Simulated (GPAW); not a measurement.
# SnS2 (Berndtite-2T) (P-3m1) in GPAW: settings compared, part 2 of 2

GPAW 26.7.0. Earlier steps stand in the parts before.

**3. Single point, PBE**

Contents of run.py:

```python
from ase import Atoms
from ase.dft.bandgap import bandgap
from ase.io import write
from ase.units import GPa
from gpaw import GPAW, PW

atoms = Atoms(['Sn', 'S', 'S'],
              cell=[[3.639, 0.0, 0.0],
                    [-1.8195, 3.1514664444, 0.0],
                    [0.0, 0.0, 5.868]],
              scaled_positions=[[0.0, 0.0, 0.0],
                                [0.6666666667, 0.3333333333, 0.75],
                                [0.3333333333, 0.6666666667, 0.25]],
              pbc=True)

calc = GPAW(mode=PW(600),
            xc='PBE',
            kpts={'size': (6, 6, 3), 'gamma': True},
            occupations={'name': 'fermi-dirac', 'width': 0.05},
            nbands=24,
            convergence={'density': 1e-05, 'energy': 1e-05},
            maxiter=50,
            txt='gpaw.txt')
atoms.calc = calc
energy = atoms.get_potential_energy()
forces = atoms.get_forces()
stress = atoms.get_stress()
calc.write('gs.gpw')
write('result.traj', atoms)
print(f'Energy: {energy:.6f} eV')
print('Forces (eV/A):')
print(forces.round(4))
print('Stress (GPa):', (stress / GPa).round(3))
print('Fermi level:', round(calc.get_fermi_level(), 4), 'eV')
print(f'Gap: {bandgap(calc)[0]:.4f} eV, direct: {bandgap(calc, direct=True)[0]:.4f} eV')
```

Potentials or basis: GPAW PAW data sets (gpaw-data 1.2.1), pw.

Run with:

```sh
$ OMP_NUM_THREADS=1 python run.py
```

gpaw.txt:

```text
__  _  _
 | _ |_)|_||  |
 |__||  | ||/\| - 26.7.0

Input parameters:
  mode=PW(ecut=600.0),
  convergence={'density': 1e-05, 'energy': 1e-05},
  kpts=MonkhorstPack(size=(6, 6, 3), gamma=True),
  maxiter=50,
  nbands=24,
  occupations=Occupations(name='fermi-dirac', width=0.05),
  xc=XC(name='PBE')

Diagonalizing LCAO Hamiltonian
Converting LCAO to pw mode

            S

         S

       Sn

Atoms  # Å, Bohr magnetons
|   | symbol |         x |        y |        z |    initial magnetic moments |
|---|--------|-----------|----------|----------|-----------------------------|
| 0 |     Sn |  0.000000 | 0.000000 | 0.000000 | ( 0.0000,  0.0000,  0.0000) |
| 1 |      S |  1.819500 | 1.050489 | 4.401000 | ( 0.0000,  0.0000,  0.0000) |
| 2 |      S | -0.000000 | 2.100978 | 1.467000 | ( 0.0000,  0.0000,  0.0000) |

Unit cell  # Å
| periodic |         x |        y |        z |  lengths |     angles |
|----------|-----------|----------|----------|----------|------------|
[... 177 lines left out ...]
  ----------------------------
  Free energy:     -13.336250
  Extrapolated:    -13.336250

dipole moment: (-6.042986, -10.466759, -19.489004)  # |e|*Ang

Fermi level: 5.501
Eigenvalues  # (at kpt = [0.000, 0.000, 0.000])
| band index |      eig [eV] | occ [0-2] |
|------------|---------------|-----------|
|          0 |       -16.176 |     2.000 |
|        ... |               |           |
|          5 |        -9.090 |     2.000 |
|          6 |        -7.006 |     2.000 |
|          7 |        -0.870 |     2.000 |
|          8 |         4.127 |     2.000 |
|          9 |         4.127 |     2.000 |
|         10 |         4.411 |     2.000 |
[... 8 lines left out ...]
|         19 |        14.254 |     0.000 |
|         20 |        15.478 |     0.000 |
|        ... |               |           |
|         23 |        16.432 |     0.000 |

Gap: 1.443 eV
Transition (v -> c):
  (s=0, k=0, n=12, [0.00, 0.00, 0.00]) -> (s=0, k=16, n=13, [0.50, 0.50, 0.33])
Direct/indirect transitions are different
Direct gap: 1.979 eV
Transition at: (s=0, k=0, n=12, [0.00, 0.00, 0.00])

Forces  # eV/Ang
|        x |        y |        z |
|----------|----------|----------|
| -0.00000 | -0.00000 |  0.00000 |  # Sn   0
| -0.00000 |  0.00000 | -0.19883 |  # S    1
|  0.00000 |  0.00000 |  0.19883 |  # S    2

Stress tensor  # eV/Ang^3
|         x |         y |         z |
|-----------|-----------|-----------|
| -0.025858 |  0.000000 |  0.000000 |
|  0.000000 | -0.025858 | -0.000000 |
|  0.000000 | -0.000000 | -0.023549 |

# Writing to gs.gpw (mode='')
```

stdout:

```text
Energy: -13.336250 eV
Forces (eV/A):
[[-0.     -0.      0.    ]
 [-0.      0.     -0.1988]
 [ 0.      0.      0.1988]]
Stress (GPa): [-4.143 -4.143 -3.773 -0.     0.     0.   ]
Fermi level: 5.5012 eV
Gap: 1.4432 eV, direct: 1.9795 eV
```

Results:

| Quantity | Value |
| --- | --- |
| Free energy | -13.3362 eV |
| Pressure | 4.0 GPa |
| Largest force | 0.199 eV/Å |
| Band gap on the k mesh | 1.44 eV, indirect (least direct gap 1.98 eV) |

Forces in eV/Å, atoms in the order of the input:
```
Sn   0.000  0.000  0.000
S    0.000  0.000 -0.199
S    0.000  0.000  0.199
```

Caveat: spin-orbit coupling is left out, which moves the levels of the heavy elements; an odd mesh through Γ misses points on the zone boundary, where band edges often lie; this functional lacks dispersion, which binds the layers, so the pressure and a relaxed spacing across them are unreliable.

**4. Single point, PBE**

Contents of run.py:

```python
from ase.dft.bandgap import bandgap
from ase.io import read, write
from ase.units import GPa
from gpaw import GPAW, PW

atoms = read('SnS2.cif')

calc = GPAW(mode=PW(500),
            xc='PBE',
            kpts={'size': (6, 6, 3), 'gamma': True},
            occupations={'name': 'fermi-dirac', 'width': 0.05},
            nbands=24,
            convergence={'density': 1e-05, 'energy': 1e-05},
            maxiter=80,
            txt='gpaw.txt')
atoms.calc = calc
energy = atoms.get_potential_energy()
forces = atoms.get_forces()
stress = atoms.get_stress()
calc.write('gs.gpw')
write('result.traj', atoms)
print(f'Energy: {energy:.6f} eV')
print('Forces (eV/A):')
print(forces.round(4))
print('Stress (GPa):', (stress / GPa).round(3))
print('Fermi level:', round(calc.get_fermi_level(), 4), 'eV')
print(f'Gap: {bandgap(calc)[0]:.4f} eV, direct: {bandgap(calc, direct=True)[0]:.4f} eV')
```

Contents of SnS2.cif:

```cif
data_SnS2
_cell_length_a 3.63900000
_cell_length_b 3.63900000
_cell_length_c 5.86800000
_cell_angle_alpha 90.00000000
_cell_angle_beta 90.00000000
_cell_angle_gamma 120.00000000
_space_group_name_H-M_alt 'P-3m1'
_space_group_name_Hall '-P 3 2"'
_space_group_IT_number 164
loop_
_space_group_symop_operation_xyz
'x,y,z'
'-x,-y,-z'
'-y,x-y,z'
'y,-x+y,-z'
'-x+y,-x,z'
'x-y,x,-z'
'y,x,-z'
'-y,-x,z'
'x-y,-y,-z'
'-x+y,y,z'
'-x,-x+y,-z'
'x,x-y,z'
loop_
_atom_site_label
_atom_site_type_symbol
_atom_site_symmetry_multiplicity
_atom_site_Wyckoff_symbol
_atom_site_fract_x
_atom_site_fract_y
_atom_site_fract_z
_atom_site_occupancy
Sn1 Sn 1 a 0.0000000000 0.0000000000 0.0000000000 1
S1 S 2 d 0.6666666667 0.3333333333 0.7500000000 1
```

Run with:

```sh
$ OMP_NUM_THREADS=1 python run.py
```

The run converged. Its results:

```yaml
Free_energy: -13.3186 eV
Pressure: 3.8 GPa
Largest_force: 0.200 eV/Å
Band_gap_on_the_k_mesh: 1.44 eV, indirect (least direct gap 1.98 eV)
```

Forces on the atoms (eV/Å):
```
Sn   0.000  0.000  0.000
S    0.000  0.000 -0.200
S    0.000  0.000  0.200
```

Stress tensor (GPa, compression positive):
```
3.89 0.00 0.00
0.00 3.89 0.00
0.00 0.00 3.51
```

Levels at points of the mesh, in eV from the valence-band top:
| k point | band 9 | band 10 | band 11 | band 12 | band 13 | band 14 | band 15 | band 16 | band 17 | band 18 |
| --- | --- | --- | --- | --- | --- | --- | --- | --- | --- | --- |
| (0.00, 0.00, 0.00) | -0.66 | -0.66 | -0.38 | -0.38 | 0.00 | 1.98 | 3.64 | 5.43 | 5.43 | 8.89 |
| (0.50, 0.50, 0.00) | -4.41 | -2.77 | -2.58 | -1.05 | -0.30 | 1.73 | 4.47 | 5.92 | 6.12 | 7.62 |

Caveat: the cutoff is short for stress and forces, so pressures can be off by a GPa or more; spin-orbit coupling is left out, which moves the levels of the heavy elements; an odd mesh through Γ misses points on the zone boundary, where band edges often lie; this functional lacks dispersion, which binds the layers, so the pressure and a relaxed spacing across them are unreliable.

**5. Single point, PBE**

Contents of run.py:

```python
from ase import Atoms
from ase.dft.bandgap import bandgap
from ase.io import write
from ase.units import GPa
from gpaw import GPAW, PW

atoms = Atoms(['Sn', 'S', 'S'],
              cell=[[3.639, 0.0, 0.0],
                    [-1.8195, 3.1514664444, 0.0],
                    [0.0, 0.0, 5.868]],
              scaled_positions=[[0.0, 0.0, 0.0],
                                [0.6666666667, 0.3333333333, 0.75],
                                [0.3333333333, 0.6666666667, 0.25]],
              pbc=True)

calc = GPAW(mode=PW(400),
            xc='PBE',
            kpts={'size': (7, 7, 4), 'gamma': True},
            occupations={'name': 'fermi-dirac', 'width': 0.05},
            nbands=24,
            maxiter=120,
            txt='gpaw.txt')
atoms.calc = calc
energy = atoms.get_potential_energy()
forces = atoms.get_forces()
stress = atoms.get_stress()
calc.write('gs.gpw')
write('result.traj', atoms)
print(f'Energy: {energy:.6f} eV')
print('Forces (eV/A):')
print(forces.round(4))
print('Stress (GPa):', (stress / GPa).round(3))
print('Fermi level:', round(calc.get_fermi_level(), 4), 'eV')
print(f'Gap: {bandgap(calc)[0]:.4f} eV, direct: {bandgap(calc, direct=True)[0]:.4f} eV')
```

Run with:

```sh
$ OMP_NUM_THREADS=1 python run.py
```

These settings aren't checked as converged: the numbers below hold their error.

Results:

```yaml
Free_energy: -13.1911 eV
Pressure: 2.3 GPa
Largest_force: 0.219 eV/Å
Band_gap_on_the_k_mesh: 1.47 eV, indirect (least direct gap 1.94 eV)
```

Caveat: the cutoff is short for stress and forces, so pressures can be off by a GPa or more; spin-orbit coupling is left out, which moves the levels of the heavy elements; an odd mesh through Γ misses points on the zone boundary, where band edges often lie; this functional lacks dispersion, which binds the layers, so the pressure and a relaxed spacing across them are unreliable.

**6. Summary**

| task | level | potentials or basis | cell | cutoff (eV) | maxiter | optimizer | fmax | max steps | target pressure | other keys | gap on the mesh (eV) | pressure (GPa) | largest force (eV/Å) |
| --- | --- | --- | --- | --- | --- | --- | --- | --- | --- | --- | --- | --- | --- |
| relaxation of cell and atoms | PW91 | PAW data sets generated in the run's folder for this functional, pw | relaxed to 2 GPa | 600 | 150 | BFGS | 0.02 eV/Å | 60 | 2 GPa | - | 1.34 | 1.9 | 0.01 |
| single point | PBE | GPAW PAW data sets (gpaw-data 1.2.1), pw | as given | 600 | 50 | - | - | - | - | several, not listed | 1.44 | 4.0 | 0.20 |
| single point | PBE | GPAW PAW data sets (gpaw-data 1.2.1), pw | as given | 500 | 80 | - | - | - | - | several, not listed | 1.44 | 3.8 | 0.20 |

Alike in all rows: no spin polarisation; k mesh 6 × 6 × 3; smearing fermi-dirac 0.05 eV.

Caveats: spin-orbit coupling is left out, which moves the levels of the heavy elements; an odd mesh through Γ misses points on the zone boundary, where band edges often lie; this functional lacks dispersion, which binds the layers, so the pressure and a relaxed spacing across them are unreliable; the real-space grid changes only in steps as the cell moves (some runs); the cutoff is short for stress and forces, so pressures can be off by a GPa or more (some runs).

Total energies depend on the potentials used, so only differences within one code and one set of settings carry meaning.
